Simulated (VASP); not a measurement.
# LiTaO3 (R3c) in VASP: notebook

Runs on LiTaO3. Level: PBE+U. Tasks: density of states.

All numbers are computed with VASP 6.6.1; they aren't measurements. Logs are shortened: lines on timing, memory, paths and dates and some standing lists are left out, and cuts for length are marked.

### 1 The crystal as given

Symmetry: R3c, No. 161, trigonal system. The conventional cell has a = 5.154 Å, b = 5.154 Å, c = 13.783 Å, α = 90.00°, β = 90.00°, γ = 120.00°. Around Ta (site symmetry 3) lie 6 O at 1.91 to 2.07 Å. O (site symmetry 1) is surrounded by 2 Ta at 1.91 to 2.07 Å and 1 Li at 2.04 Å. Li (site symmetry 3) has 6 O at 2.04 to 2.31 Å as nearest neighbours.

### 2 Density of states, PBE+U

File POSCAR:

```
LiTaO3
1.0
    2.5770000000      1.4878316437      4.5943333333
   -2.5770000000      1.4878316437      4.5943333333
    0.0000000000     -2.9756632874      4.5943333333
Ta O Li
2 6 2
Direct
    0.4991000000      0.4991000000      0.4991000000
    0.9991000000      0.9991000000      0.9991000000
    0.1363000000      0.7735700000      0.3807300000
    0.7735700000      0.3807300000      0.1363000000
    0.3807300000      0.1363000000      0.7735700000
    0.8807300000      0.2735700000      0.6363000000
    0.6363000000      0.8807300000      0.2735700000
    0.2735700000      0.6363000000      0.8807300000
    0.2192000000      0.2192000000      0.2192000000
    0.7192000000      0.7192000000      0.7192000000
```

File INCAR.step1:

```
SYSTEM = LiTaO3
PREC     = Accurate       ! precision mode
ENCUT    = 520            ! plane-wave cutoff, eV
EDIFF    = 1E-7           ! SCF threshold, eV
ISMEAR   = -1             ! smearing method
SIGMA    = 0.05           ! smearing width, eV
LREAL    = .FALSE.        ! projectors in reciprocal space
LASPH    = .TRUE.         ! aspherical terms in the spheres
NELM     = 100            ! most SCF steps
ALGO     = Normal         ! electronic algorithm
ISIF     = 2              ! what is computed and relaxed
LWAVE    = .FALSE.        ! write WAVECAR
LCHARG   = .TRUE.         ! write CHGCAR
LMAXMIX  = 4              ! l up to which the mixer works
LDAU     = .TRUE.         ! DFT+U
LDAUTYPE = 2            
LDAUL    = 2 -1 -1        ! shell
LDAUU    = 4 0 0          ! U, eV
LDAUJ    = 0 0 0        
LDAUPRINT= 1            
GGA      = PE             ! functional
```

File KPOINTS.step1:

```
Automatic mesh
0
G
  5 5 5
  0 0 0
```

File INCAR.step2:

```
SYSTEM = LiTaO3
PREC     = Accurate       ! precision mode
ENCUT    = 520            ! plane-wave cutoff, eV
EDIFF    = 1E-7           ! SCF threshold, eV
ISMEAR   = -5             ! smearing method
SIGMA    = 0.05           ! smearing width, eV
LREAL    = .FALSE.        ! projectors in reciprocal space
LASPH    = .TRUE.         ! aspherical terms in the spheres
NELM     = 100            ! most SCF steps
ALGO     = Normal         ! electronic algorithm
ISIF     = 2              ! what is computed and relaxed
LWAVE    = .FALSE.        ! write WAVECAR
LCHARG   = .FALSE.        ! write CHGCAR
LMAXMIX  = 4              ! l up to which the mixer works
LDAU     = .TRUE.         ! DFT+U
LDAUTYPE = 2            
LDAUL    = 2 -1 -1        ! shell
LDAUU    = 4 0 0          ! U, eV
LDAUJ    = 0 0 0        
LDAUPRINT= 1            
GGA      = PE             ! functional
LORBIT   = 10             ! projections on sites
NEDOS    = 1001           ! points of the DOS
ICHARG   = 11             ! starting density
```

File KPOINTS.step2:

```
Automatic mesh
0
G
  8 8 8
  0 0 0
```

Potentials or basis: VASP PAW PBE potentials, release 64 (Ta_pv, O, Li_sv).

The run is started by

```sh
$ cat potpaw_PBE.64/Ta_pv/POTCAR potpaw_PBE.64/O/POTCAR potpaw_PBE.64/Li_sv/POTCAR > POTCAR
$ cp INCAR.step1 INCAR
$ cp KPOINTS.step1 KPOINTS
$ mpirun -np 1 vasp_std > vasp.out
$ cp INCAR.step2 INCAR
$ cp KPOINTS.step2 KPOINTS
$ mpirun -np 1 vasp_std > vasp.out
```

OUTCAR:

```text
SYSTEM = LiTaO3
   PREC = Accurate
   ENCUT = 520
   EDIFF = 1E-7
   ISMEAR = -5
   LREAL = .FALSE.
   LASPH = .TRUE.
   NELM = 100
   ISIF = 2
   GGA = PE
   LORBIT = 10
   ICHARG = 11

 ion  position               nearest neighbor table
   1  0.499  0.499  0.499-   5 1.91   4 1.91   3 1.91   7 2.07   8 2.07   6 2.07  10 3.03   9 3.07
                             9 3.07   9 3.07
   2  0.999  0.999  0.999-   7 1.91   6 1.91   8 1.91   5 2.07   3 2.07   4 2.07   9 3.03  10 3.07
                            10 3.07  10 3.07
   3  0.136  0.774  0.381-   1 1.91  10 2.04   2 2.07
   4  0.774  0.381  0.136-   1 1.91  10 2.04   2 2.07
   5  0.381  0.136  0.774-   1 1.91  10 2.04   2 2.07
   6  0.881  0.274  0.636-   2 1.91   9 2.04   1 2.07
   7  0.636  0.881  0.274-   2 1.91   9 2.04   1 2.07
   8  0.274  0.636  0.881-   2 1.91   9 2.04   1 2.07
   9  0.219  0.219  0.219-   8 2.04   6 2.04   7 2.04   2 3.03   1 3.07   1 3.07   1 3.07
  10  0.719  0.719  0.719-   3 2.04   4 2.04   5 2.04   1 3.03   2 3.07   2 3.07   2 3.07

  LATTYP: Found a trigonal (rhomboedric) cell.
 ALAT       =     5.4737985693
 COS(alpha) =     0.5567168643

  Lattice vectors:

 A1 = (   2.5770000000,   1.4878316437,   4.5943333333)
 A2 = (  -2.5770000000,   1.4878316437,   4.5943333333)
 A3 = (   0.0000000000,  -2.9756632874,   4.5943333333)

Analysis of symmetry for initial positions (statically):
=====================================================================
 Subroutine PRICEL returns:
 Original cell was already a primitive cell.

 Routine SETGRP: Setting up the symmetry group for a
 trigonal (rhombohedral) supercell.

 Subroutine GETGRP returns: Found  6 space group operations
 (whereof  3 operations were pure point group operations)
 out of a pool of 12 trial point group operations.

The static configuration has the point symmetry C_3 .
 The point group associated with its full space group is C_3v.

Analysis of symmetry for dynamics (positions and initial velocities):
=====================================================================
 Subroutine PRICEL returns:
 Original cell was already a primitive cell.

 Routine SETGRP: Setting up the symmetry group for a
 trigonal (rhombohedral) supercell.

 Subroutine GETGRP returns: Found  6 space group operations
 (whereof  3 operations were pure point group operations)
 out of a pool of 12 trial point group operations.

The dynamic configuration has the point symmetry C_3 .
 The point group associated with its full space group is C_3v.

 Subroutine INISYM returns: Found  6 space group operations
 (whereof  3 operations are pure point group operations),
 and found     1 'primitive' translations

----------------------------------------------------------------------------------------

                                     Primitive cell

  volume of cell :     105.6920

  direct lattice vectors                    reciprocal lattice vectors
     2.577000000  1.487831644  4.594333333     0.194024059  0.112019843  0.072553145
    -2.577000000  1.487831644  4.594333333    -0.194024059  0.112019843  0.072553145
     0.000000000 -2.975663287  4.594333333     0.000000000 -0.224039685  0.072553145

  length of vectors
     5.473798569  5.473798569  5.473798569     0.235494670  0.235494670  0.235494670
[... 148 lines left out ...]
 -0.0675  0.2351  0.0000 -0.0000 -0.0351
  0.0000  0.0000  0.1414 -0.0000 -0.0000
 -0.0351 -0.0000 -0.0000  0.2351  0.0675
  0.0000 -0.0351 -0.0000  0.0675  0.1934

spin component  2

  0.1934 -0.0675  0.0000 -0.0351  0.0000
 -0.0675  0.2351  0.0000 -0.0000 -0.0351
  0.0000  0.0000  0.1414 -0.0000 -0.0000
 -0.0351 -0.0000 -0.0000  0.2351  0.0675
  0.0000 -0.0351 -0.0000  0.0675  0.1934

 occupancies and eigenvectors

  o =  0.1354  v =  0.7053  0.6065  0.0000 -0.0001  0.3670  0.0000  0.0000  0.0000  0.0000  0.0000      0.0000  0.0000  0.0000  0.0000  0.0000  0.0000  0.0000  0.0000  0.0000  0.0000
  o =  0.1354  v =  0.0000  0.0000  0.0000  0.0000  0.0000  0.7053  0.6065  0.0000 -0.0001  0.3670      0.0000  0.0000  0.0000  0.0000  0.0000  0.0000  0.0000  0.0000  0.0000  0.0000
  o =  0.1354  v = -0.3670 -0.0001  0.0000 -0.6065  0.7053  0.0000  0.0000  0.0000  0.0000  0.0000      0.0000  0.0000  0.0000  0.0000  0.0000  0.0000  0.0000  0.0000  0.0000  0.0000
  o =  0.1354  v =  0.0000  0.0000  0.0000  0.0000  0.0000 -0.3670 -0.0001  0.0000 -0.6065  0.7053      0.0000  0.0000  0.0000  0.0000  0.0000  0.0000  0.0000  0.0000  0.0000  0.0000
  o =  0.1414  v = -0.0000  0.0000 -1.0000 -0.0000  0.0000  0.0000  0.0000  0.0000  0.0000  0.0000      0.0000  0.0000  0.0000  0.0000  0.0000  0.0000  0.0000  0.0000  0.0000  0.0000
  o =  0.1414  v =  0.0000  0.0000  0.0000  0.0000  0.0000 -0.0000  0.0000 -1.0000 -0.0000  0.0000      0.0000  0.0000  0.0000  0.0000  0.0000  0.0000  0.0000  0.0000  0.0000  0.0000
  o =  0.2931  v =  0.0000  0.0000  0.0000  0.0000  0.0000 -0.5382  0.7951  0.0000  0.0003 -0.2797      0.0000  0.0000  0.0000  0.0000  0.0000  0.0000  0.0000  0.0000  0.0000  0.0000
  o =  0.2931  v = -0.5382  0.7951  0.0000  0.0003 -0.2797  0.0000  0.0000  0.0000  0.0000  0.0000      0.0000  0.0000  0.0000  0.0000  0.0000  0.0000  0.0000  0.0000  0.0000  0.0000
  o =  0.2931  v =  0.2797  0.0003  0.0000 -0.7951 -0.5382  0.0000  0.0000  0.0000  0.0000  0.0000      0.0000  0.0000  0.0000  0.0000  0.0000  0.0000  0.0000  0.0000  0.0000  0.0000
  o =  0.2931  v =  0.0000  0.0000  0.0000  0.0000  0.0000  0.2797  0.0003  0.0000 -0.7951 -0.5382      0.0000  0.0000  0.0000  0.0000  0.0000  0.0000  0.0000  0.0000  0.0000  0.0000

atom =   2  type =  1  l = 2

 onsite density matrix

spin component  1

  0.1934  0.0675 -0.0000 -0.0351 -0.0000
  0.0675  0.2351  0.0000  0.0000 -0.0351
 -0.0000  0.0000  0.1414  0.0000 -0.0000
 -0.0351  0.0000  0.0000  0.2351 -0.0675
 -0.0000 -0.0351 -0.0000 -0.0675  0.1934

spin component  2

  0.1934  0.0675 -0.0000 -0.0351 -0.0000
  0.0675  0.2351  0.0000  0.0000 -0.0351
 -0.0000  0.0000  0.1414  0.0000 -0.0000
 -0.0351  0.0000  0.0000  0.2351 -0.0675
 -0.0000 -0.0351 -0.0000 -0.0675  0.1934

 occupancies and eigenvectors

  o =  0.1354  v =  0.7051 -0.6065 -0.0000 -0.0005 -0.3674  0.0000  0.0000  0.0000  0.0000  0.0000      0.0000  0.0000  0.0000  0.0000  0.0000  0.0000  0.0000  0.0000  0.0000  0.0000
  o =  0.1354  v =  0.0000  0.0000  0.0000  0.0000  0.0000  0.7051 -0.6065 -0.0000 -0.0005 -0.3674      0.0000  0.0000  0.0000  0.0000  0.0000  0.0000  0.0000  0.0000  0.0000  0.0000
  o =  0.1354  v = -0.3674  0.0005 -0.0000 -0.6065 -0.7051  0.0000  0.0000  0.0000  0.0000  0.0000      0.0000  0.0000  0.0000  0.0000  0.0000  0.0000  0.0000  0.0000  0.0000  0.0000
  o =  0.1354  v =  0.0000  0.0000  0.0000  0.0000  0.0000 -0.3674  0.0005 -0.0000 -0.6065 -0.7051      0.0000  0.0000  0.0000  0.0000  0.0000  0.0000  0.0000  0.0000  0.0000  0.0000
  o =  0.1414  v =  0.0000  0.0000 -1.0000  0.0000  0.0000  0.0000  0.0000  0.0000  0.0000  0.0000      0.0000  0.0000  0.0000  0.0000  0.0000  0.0000  0.0000  0.0000  0.0000  0.0000
  o =  0.1414  v =  0.0000  0.0000  0.0000  0.0000  0.0000  0.0000  0.0000 -1.0000  0.0000  0.0000      0.0000  0.0000  0.0000  0.0000  0.0000  0.0000  0.0000  0.0000  0.0000  0.0000
  o =  0.2931  v =  0.0000  0.0000  0.0000  0.0000  0.0000 -0.5382 -0.7951 -0.0000  0.0002  0.2797      0.0000  0.0000  0.0000  0.0000  0.0000  0.0000  0.0000  0.0000  0.0000  0.0000
  o =  0.2931  v = -0.5382 -0.7951 -0.0000  0.0002  0.2797  0.0000  0.0000  0.0000  0.0000  0.0000      0.0000  0.0000  0.0000  0.0000  0.0000  0.0000  0.0000  0.0000  0.0000  0.0000
  o =  0.2931  v =  0.2797 -0.0002 -0.0000 -0.7951  0.5382  0.0000  0.0000  0.0000  0.0000  0.0000      0.0000  0.0000  0.0000  0.0000  0.0000  0.0000  0.0000  0.0000  0.0000  0.0000
  o =  0.2931  v =  0.0000  0.0000  0.0000  0.0000  0.0000  0.2797 -0.0002 -0.0000 -0.7951  0.5382      0.0000  0.0000  0.0000  0.0000  0.0000  0.0000  0.0000  0.0000  0.0000  0.0000

 number of electron      64.0000000 magnetization

 Free energy of the ion-electron system (eV)
  ---------------------------------------------------
  ext. energy  EPLUGINS =         0.00000000
  ---------------------------------------------------
  free energy    TOTEN  =       -77.94572877 eV

  energy without entropy =      -77.94572877  energy(sigma->0) =      -77.94572877

 E-fermi :   1.9638     XC(G=0): -10.8715

 val. band max:        1.9241182739   @ k =   0.1250   0.1250   0.1250
 cond. band min:       6.3544077644   @ k =   0.0000   0.0000   0.0000
 fundamental gap:      4.4302894905
 Fermi energy:         1.9637515461

 k-point     1 :       0.0000    0.0000    0.0000
  band No.  band energies     occupation
      1     -40.7359      2.00000
      2     -40.7334      2.00000
      3     -32.4936      2.00000
      4     -32.4936      2.00000
      5     -32.4666      2.00000
      6     -32.3887      2.00000
[... 973 lines left out ...]
     37       8.2710      0.00000
     38       8.5327      0.00000

 [... further k-points ...]
[... 5 lines left out ...]
  --------------------------------------------------------------------------------------
  -------------------------------------------------------------------------------------
  Total        7.6526442      7.6526442      6.8735897      0.0000000     -0.0000000     -0.0000000
  in kB      116.0059168    116.0059168    104.1962832      0.0000000     -0.0000000     -0.0000000
  external PRESSURE =     112.0693722 kB  Pullay stress =       0.0000000 kB

 VOLUME and BASIS-vectors are now :
 -----------------------------------------------------------------------------
  energy-cutoff  :      520.00
  volume of cell :      105.69
      direct lattice vectors                 reciprocal lattice vectors
     2.577000000  1.487831644  4.594333333     0.194024059  0.112019843  0.072553145
    -2.577000000  1.487831644  4.594333333    -0.194024059  0.112019843  0.072553145
     0.000000000 -2.975663287  4.594333333     0.000000000 -0.224039685  0.072553145

 POSITION                                       TOTAL-FORCE (eV/Angst)
 -----------------------------------------------------------------------------------
      0.00000      0.00000      6.87910         0.000000      0.000000      1.134173
      0.00000      0.00000     13.77060         0.000000      0.000000      1.134173
     -1.64224      0.22081      5.92945        -0.752400     -0.167631     -0.365329
      1.01235      1.31182      5.92945         0.231027      0.735413     -0.365329
      0.62990     -1.53263      5.92945         0.521372     -0.567782     -0.365329
      1.56465     -0.17601      8.22661        -0.231027      0.735413     -0.365329
     -0.62990      1.44303      8.22661        -0.521372     -0.567782     -0.365329
     -0.93476     -1.26702      8.22661         0.752400     -0.167631     -0.365329
      0.00000      0.00000      3.02123         0.000000      0.000000     -0.038187
      0.00000      0.00000      9.91273         0.000000      0.000000     -0.038187
 -----------------------------------------------------------------------------------
    total drift:                               -0.000000      0.000000     -0.001056

  FREE ENERGIE OF THE ION-ELECTRON SYSTEM (eV)
  ---------------------------------------------------
  free  energy   TOTEN  =       -77.9457287697 eV

  energy  without entropy=      -77.9457287697  energy(sigma->0) =      -77.94572877

 total charge

# of ion       s       p       d       tot
------------------------------------------
    1        0.374   6.378   1.947   8.699
    2        0.374   6.378   1.947   8.699
    3        1.564   3.558   0.000   5.121
    4        1.564   3.558   0.000   5.121
    5        1.564   3.558   0.000   5.121
    6        1.564   3.558   0.000   5.121
    7        1.564   3.558   0.000   5.121
    8        1.564   3.558   0.000   5.121
    9        2.015   0.048   0.000   2.063
   10        2.015   0.048   0.000   2.063
--------------------------------------------------
tot         14.160  34.198   3.895  52.252
```

It took 3.7 min on 1 thread of AMD EPYC 9R45 (Zen 5), shared host; peak memory 0.35 GiB.

What came out:

```yaml
Valence_electrons_inside_the_program's_atomic_spheres: Ta 8.70; O 5.12; Li 2.06
```

Levels at points of the mesh, in eV from the valence-band top:
```tsv
k point	band 29	band 30	band 31	band 32	band 33	band 34	band 35	band 36
(0.00, 0.00, 0.00)	-0.48	-0.34	-0.02	-0.02	4.43	4.43	4.73	6.38
(0.50, 0.00, 0.00)	-0.35	-0.35	-0.24	-0.24	5.18	5.18	5.80	5.80
(0.50, 0.50, 0.00)	-0.95	-0.55	-0.45	-0.25	4.49	5.04	5.65	5.72
(0.50, 0.50, 0.50)	-0.29	-0.29	-0.29	-0.29	5.72	5.72	6.04	6.04
```

States per cell in windows of 0.5 eV (zero at the valence-band top; states under -8 eV left out):
```
from (eV)  total  Ta1_d  Ta2_d  O3_p  O4_p  O5_p  O6_p
     -8.0   0.00   0.00   0.00  0.00  0.00  0.00  0.00
     -7.5   0.00   0.00   0.00  0.00  0.00  0.00  0.00
     -7.0   0.00   0.00   0.00  0.00  0.00  0.00  0.00
     -6.5   0.00   0.00   0.00  0.00  0.00  0.00  0.00
     -6.0   0.00   0.00   0.00  0.00  0.00  0.00  0.00
     -5.5   0.00   0.00   0.00  0.00  0.00  0.00  0.00
     -5.0   2.82   0.29   0.29  0.24  0.24  0.24  0.24
     -4.5   3.38   0.33   0.33  0.27  0.27  0.27  0.27
     -4.0   2.76   0.22   0.22  0.22  0.22  0.22  0.22
     -3.5   3.19   0.22   0.22  0.27  0.27  0.27  0.27
     -3.0   3.21   0.19   0.19  0.29  0.29  0.29  0.29
     -2.5   3.10   0.15   0.15  0.29  0.29  0.29  0.29
     -2.0   3.19   0.11   0.11  0.32  0.32  0.32  0.32
     -1.5   3.68   0.08   0.08  0.39  0.39  0.39  0.39
     -1.0   5.16   0.09   0.09  0.58  0.58  0.58  0.58
     -0.5   5.78   0.05   0.05  0.69  0.69  0.69  0.69
      0.0   0.00   0.00   0.00  0.00  0.00  0.00  0.00
      0.5   0.00   0.00   0.00  0.00  0.00  0.00  0.00
      1.0   0.00   0.00   0.00  0.00  0.00  0.00  0.00
      1.5   0.00   0.00   0.00  0.00  0.00  0.00  0.00
      2.0   0.00   0.00   0.00  0.00  0.00  0.00  0.00
      2.5   0.00   0.00   0.00  0.00  0.00  0.00  0.00
      3.0   0.00   0.00   0.00  0.00  0.00  0.00  0.00
      3.5   0.00   0.00   0.00  0.00  0.00  0.00  0.00
      4.0   0.07   0.03   0.03  0.00  0.00  0.00  0.00
      4.5   2.18   0.76   0.76  0.03  0.03  0.03  0.03
      5.0   2.31   0.75   0.75  0.05  0.05  0.05  0.05
      5.5   3.29   1.05   1.05  0.09  0.09  0.09  0.09
      6.0   2.63   0.85   0.85  0.08  0.08  0.08  0.08
      6.5   1.87   0.61   0.61  0.06  0.06  0.06  0.06
      7.0   0.00   0.00   0.00  0.00  0.00  0.00  0.00
      7.5   0.00   0.00   0.00  0.00  0.00  0.00  0.00
```

Eigenvalues of the final occupation matrices:
| site | spin | trace | eigenvalues |
| --- | --- | --- | --- |
| site 1 d | 1 | 1.00 | 0.14 0.14 0.14 0.29 0.29 |
| site 1 d | 2 | 1.00 | 0.14 0.14 0.14 0.29 0.29 |
| site 2 d | 1 | 1.00 | 0.14 0.14 0.14 0.29 0.29 |
| site 2 d | 2 | 1.00 | 0.14 0.14 0.14 0.29 0.29 |

Caveat: the cutoff is under 1.25 times the usual one of these potentials, so pressure, stress and relaxed cells hold a basis-set (Pulay) error.

(Continued in part 2 of 2.)
